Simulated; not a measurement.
From HoAs to HoP

Method: DFT PBE, scalar-relativistic, plane waves, PAW, and for the lanthanide a 4f-in-core norm-conserving potential. All cells share a 690 eV cutoff and Γ-centred k meshes spaced about 0.3 Å⁻¹ or finer (0.25 for metals, 2π included). No spin polarisation.

The zero of energy is the elements' standard structures at the same level; no fitted shifts are applied. The references include black phosphorus.

HoAs in the rock salt type (Fm-3m (No. 225); COD) has a = 5.787 Å, 24.23 Å³/atom, shortest distance 2.89 Å (Ho–As), formation energy -1.55 eV/atom, no gap on its mesh:

```
Ho As
1.0
     0.00000    2.89373    2.89373
     2.89373    0.00000    2.89373
     2.89373    2.89373    0.00000
Ho As
1 1
Direct
  0.50000 0.50000 0.50000
  0.00000 0.00000 0.00000
```

Question: The element P takes the place of As, and the cell is relaxed in the same type. What changes?

Answer: HoP (COD) has a = 5.629 Å, 22.30 Å³/atom, shortest distance 2.81 Å (Ho–P), formation energy -1.63 eV/atom, no gap on its mesh. The volume per atom changes by -8.0 % and the formation energy by -0.09 eV/atom (from unrounded values). The covalent radius goes from 1.19 Å (As) to 1.07 Å (P), a change of -0.12 Å, and the nearest contact of that site goes from 2.89 Å (As–Ho) to 2.81 Å (P–Ho); the electronegativity goes from 2.18 to 2.19.

```cif
data_structure
_symmetry_space_group_name_H-M 'P 1'
_symmetry_Int_Tables_number 1
_cell_length_a 3.9805
_cell_length_b 3.9805
_cell_length_c 3.9805
_cell_angle_alpha 60.000
_cell_angle_beta 60.000
_cell_angle_gamma 60.000
_cell_volume 44.60
loop_
_atom_site_label
_atom_site_type_symbol
_atom_site_fract_x
_atom_site_fract_y
_atom_site_fract_z
_atom_site_occupancy
Ho1 Ho 0.00000 0.00000 0.00000 1
P1 P 0.50000 0.50000 0.50000 1
```

The reference forms of As and P are held partly by dispersion forces, which this level lacks. A negative formation energy doesn't yet make a cell stable against other compositions. Some types were kept out of the candidates beforehand, so the set may lack a known form.

The lanthanide is trivalent by construction, without f bands, f moments or other valences. The reference runs of the other elements, and any phases without the lanthanide, used 420 eV, which shifts energies against them by under 10 meV/atom. The lanthanide's reference is the lowest of its hcp, dhcp and fcc cells.
